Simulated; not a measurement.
B2W:

```
W B
1.0
     3.02000    0.00000    0.00000
    -1.51000    2.61540    0.00000
     0.00000    0.00000    3.05000
W B
1 2
Direct
  0.00000 0.00000 0.00000
  0.66667 0.33333 0.50000
  0.33333 0.66667 0.50000
```

Base run:

- Program: an electronic-structure code
- Functional: LDA
- Potentials or basis: all-electron LAPW, scalar-relativistic
- Cutoff: 288 eV (chosen from the basis error)
- Basis error allowed: 0.002 eV/atom
- k mesh: 10 × 10 × 9
- Occupations: fermi-dirac, width 0.05 eV
- Spin: no spin polarisation

Its results: pressure 22.1 GPa.

Problem. The run is repeated on the same cell with these changes: functional from LDA to PBEsol. What comes out?

Solution. Pressure 29.6 GPa.

PBEsol binds less tightly than LDA, so the same cell stands under more pressure.

Wall-clock times with 3 atoms in the input: PBEsol band structure, 11 s; LDA band structure, 17 s. They ran on 2 threads of Arm Neoverse V1. This isn't a like-for-like benchmark. The hosts were shared, so the times are rough. The program was a development build.
